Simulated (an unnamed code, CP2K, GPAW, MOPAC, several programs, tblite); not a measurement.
**Many methods on one cell: BP (P6_3mc)**

A 4-atom cell of BP (P6_3mc) from a materials database, relaxed with r2SCAN in the unnamed code, was computed with several methods. Space group P6_3mc (No. 186), hexagonal; a = 3.191 Å, c = 5.295 Å in the conventional setting, 11.67 Å³ an atom. B is surrounded by 4 P at 1.96–1.98 Å; P is surrounded by 4 B at 1.96–1.98 Å. Calculated for a static, non-magnetic cell.

```
B P
1.0
     3.19082    0.00000    0.00000
    -1.59541    2.76333    0.00000
     0.00000    0.00000    5.29537
B P
2 2
Direct
  0.66667 0.33333 0.50043
  0.33333 0.66667 0.00043
  0.66667 0.33333 0.87457
  0.33333 0.66667 0.37457
```

Gaps and times are for a single point on this cell; volume and bulk modulus come from each method's own relaxation or energy curve at fixed shape, which is too stiff where a cell has free coordinates or axes. Times are rough, from shared hosts (Arm Neoverse V1), and each method has its own mesh and cell size. A double dagger marks a value from a curve with shape and coordinates held. A star marks a curve whose lowest point is an end point. PM6 (MOPAC), PM7 (MOPAC), GFN1-xTB (tblite), GFN2-xTB (tblite) treat a cluster of cells at its zone centre, which samples few k points: where these miss a band edge, the gap comes out too large for that reason alone. Gaps from k meshes are read at a limited set of points (mesh, symmetry points, PBE's band edges), so each method's own least gap may be somewhat smaller. xTB and the PM methods were fitted mostly to molecules, and can miss a solid's gap by electronvolts. Minimal bases can be far off for gaps. GLLB-SC's gap includes the derivative discontinuity. d marks a direct gap, i an indirect one (no mark: not told apart), a dash a value that wasn't computed or didn't pass its checks.

```json
{"method": "light PBE (260 eV and a coarse mesh)", "kind": "light plane-wave", "gap (eV)": "1.03 i", "own volume (Å³/atom)": "–", "bulk modulus (GPa)": "–", "atoms computed": "4", "processor time": "1 s"}
{"method": "GFN1-xTB (tblite)", "kind": "tight binding", "gap (eV)": "2.65", "own volume (Å³/atom)": "12.07‡", "bulk modulus (GPa)": "163‡", "atoms computed": "72", "processor time": "–"}
{"method": "PBE", "kind": "semilocal", "gap (eV)": "1.04 i", "own volume (Å³/atom)": "11.76", "bulk modulus (GPa)": "163‡", "atoms computed": "4", "processor time": "6.6 s"}
{"method": "GFN2-xTB (tblite)", "kind": "tight binding", "gap (eV)": "2.04", "own volume (Å³/atom)": "12.02‡", "bulk modulus (GPa)": "155‡", "atoms computed": "72", "processor time": "–"}
{"method": "PBE/SZV (CP2K)", "kind": "small basis", "gap (eV)": "4.27 d", "own volume (Å³/atom)": "12.73*‡", "bulk modulus (GPa)": "155*‡", "atoms computed": "4", "processor time": "–"}
{"method": "PM7 (MOPAC)", "kind": "semi-empirical", "gap (eV)": "5.67", "own volume (Å³/atom)": "–", "bulk modulus (GPa)": "–", "atoms computed": "72", "processor time": "–"}
{"method": "PBE/single zeta (GPAW)", "kind": "small basis", "gap (eV)": "3.40 i", "own volume (Å³/atom)": "–", "bulk modulus (GPa)": "–", "atoms computed": "4", "processor time": "–"}
{"method": "r2SCAN", "kind": "semilocal", "gap (eV)": "1.19 i", "own volume (Å³/atom)": "11.67", "bulk modulus (GPa)": "170‡", "atoms computed": "4", "processor time": "15 s"}
{"method": "PM6 (MOPAC)", "kind": "semi-empirical", "gap (eV)": "7.64", "own volume (Å³/atom)": "–", "bulk modulus (GPa)": "–", "atoms computed": "72", "processor time": "–"}
{"method": "PBE/DZVP (CP2K)", "kind": "small basis", "gap (eV)": "1.10 i", "own volume (Å³/atom)": "11.78‡", "bulk modulus (GPa)": "161‡", "atoms computed": "4", "processor time": "–"}
{"method": "GLLB-SC (GPAW)", "kind": "model potential", "gap (eV)": "1.62", "own volume (Å³/atom)": "–", "bulk modulus (GPa)": "–", "atoms computed": "4", "processor time": "–"}
```

Against r2SCAN (1.19 eV) and with closed or daggered gaps left aside, the nearest gap at the points sampled is that of PBE/DZVP (CP2K) (-0.09 eV) and the farthest that of PM6 (MOPAC) (+6.45 eV). r2SCAN is only a yardstick of convenience: semilocal gaps usually lie below measured ones, which GLLB-SC and hybrids aim to mend.

Volumes against r2SCAN's: PBE +0.7 %.
